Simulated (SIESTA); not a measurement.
Crystal: B2Ru.

```
Ru B
1.0
     2.86500    0.00000    0.00000
     0.00000    4.64500    0.00000
     0.00000    0.00000    4.04500
Ru B
2 4
Direct
  0.50000 0.50000 0.15080
  0.00000 0.00000 0.84920
  0.50000 0.69100 0.63900
  0.50000 0.30900 0.63900
  0.00000 0.19100 0.36100
  0.00000 0.80900 0.36100
```

Base run:

* Program: SIESTA 5.4.2
* Functional: LDA
* Potentials or basis: PseudoDojo 0.4 standard (LDA files)
* Basis: DZP (energy shift 0.003 Ry; two zetas on semicore shells)
* Grid cutoff: 800 Ry
* Energy shift: 0.003 Ry
* k mesh: 9 × 6 × 7
* Occupations: fermi-dirac, width 0.05 eV
* Spin: no spin polarisation

Its results: band gap on the k mesh none (metal or under the smearing width); pressure -6.6 GPa; largest force 0.557 eV/Å.

Problem. The run is repeated on the same cell with these changes: functional from LDA to PBEsol; potentials or basis from PseudoDojo 0.4 standard (LDA files) to PseudoDojo 0.4 standard (PBEsol files). What comes out?

Solution. Band gap on the k mesh none (metal or under the smearing width); pressure -0.9 GPa; largest force 0.620 eV/Å.

Caveats: the basis of atomic orbitals isn't converged, which shifts pressures, moduli and gaps.

Not every run made on this cell is shown here.

Wall-clock times with 6 atoms in the input: LDA band structure, 4.1 min on one thread of Arm Neoverse V2; PBEsol band structure, 5.2 min on one thread of Arm Neoverse V1. Launch command: `siesta < B2Ru.fdf > B2Ru.out 2>&1`. The times give a sense of scale, and aren't a controlled comparison. The hosts were shared with other jobs.
